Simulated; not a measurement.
# Rb$_{2}$SnCl$_{6}$: pressure and gap against volume

A database entry relaxed whole under r2SCAN (Fm-3m):

```yaml
crystal:
  lattice:
    - [0.00000, 5.08973, 5.08973]
    - [5.08973, 0.00000, 5.08973]
    - [5.08973, 5.08973, 0.00000]
  atoms:
    - { symbol: Rb, position: [0.25000, 0.25000, 0.25000] }
    - { symbol: Rb, position: [0.75000, 0.75000, 0.75000] }
    - { symbol: Sn, position: [0.00000, 0.00000, 0.00000] }
    - { symbol: Cl, position: [0.75950, 0.24050, 0.24050] }
    - { symbol: Cl, position: [0.24050, 0.75950, 0.24050] }
    - { symbol: Cl, position: [0.24050, 0.75950, 0.75950] }
    - { symbol: Cl, position: [0.75950, 0.24050, 0.75950] }
    - { symbol: Cl, position: [0.24050, 0.24050, 0.75950] }
    - { symbol: Cl, position: [0.75950, 0.75950, 0.24050] }
```

The cell was scaled uniformly, its shape held, and the atoms relaxed at each volume with plane-wave PAW DFT (r2SCAN, 500 eV, 6×6×6 Γ-centred mesh, fermi-dirac occupations of width 0.020 eV; no spin, no spin-orbit coupling). One row is withheld.

```json
{"volume (Å³/atom)": "27.542", "energy over the lowest (meV/atom)": "5.5", "pressure (GPa)": "1.09", "gap over mesh and path (eV)": "2.955"}
{"volume (Å³/atom)": "28.128", "energy over the lowest (meV/atom)": "2.3", "pressure (GPa)": "0.68", "gap over mesh and path (eV)": "2.994"}
{"volume (Å³/atom)": "28.714", "energy over the lowest (meV/atom)": "?", "pressure (GPa)": "?", "gap over mesh and path (eV)": "?"}
{"volume (Å³/atom)": "29.300", "energy over the lowest (meV/atom)": "0.0", "pressure (GPa)": "-0.01", "gap over mesh and path (eV)": "3.048"}
{"volume (Å³/atom)": "29.886", "energy over the lowest (meV/atom)": "0.5", "pressure (GPa)": "-0.26", "gap over mesh and path (eV)": "3.084"}
{"volume (Å³/atom)": "30.472", "energy over the lowest (meV/atom)": "1.9", "pressure (GPa)": "-0.48", "gap over mesh and path (eV)": "3.114"}
{"volume (Å³/atom)": "31.058", "energy over the lowest (meV/atom)": "4.0", "pressure (GPa)": "-0.68", "gap over mesh and path (eV)": "3.139"}
```

Question: Fit the pressures of the other rows to the third-order Birch-Murnaghan form.

Answer: With f = [(V₀/V)^(2/3) − 1]/2 and P = 3B₀f(1 + 2f)^(5/2)[1 + 3(B₀′ − 4)f/2], least squares gives V₀ = 29.31 Å³ an atom, B₀ = 14.2 GPa and B₀′ = 6.8; the rows miss the fit by 0.02 GPa. The slope of the energies differs from these pressures by less than 0.05 GPa.

Question: How does the gap move with volume?

Answer: A parabola in ln(V/V₀) through the other rows has the slope dE_g/d ln V = +1.5 eV at V₀, so by B₀ the gap moves by -107 meV a GPa: it narrows under pressure.

Question: What does the withheld row hold?

Answer: The fit gives 0.31 GPa at 28.714 Å³; the run gave 0.31 GPa and 0.5 meV an atom. Its gap is 3.021 eV, against 3.021 eV from the parabola.

Caveats: the shape of the cell was held; 0 K, fixed nuclei; the symmetry was kept, and this need not be the phase that is stable at 0 K; one mesh for all volumes; the slope of the gap can be off by tens of per cent, more where shallow d levels or spin-orbit coupling act on the edges; no spin-orbit coupling, which narrows gaps of heavier elements; pressure is positive in compression.

Timing: 8 timed runs behind this (inputs of 9 atoms) took 22 to 33 s of wall time each (median 28 s), on 4 threads of Intel Xeon Platinum 8488C (Sapphire Rapids). Launch command: `dft run input.yaml --threads 4 --pin off --max-ram 10240MiB --backend cpu --events-out ev --progress --plain --runs-dir out`. The hosts were shared, so the times are rough. The program was a development build.
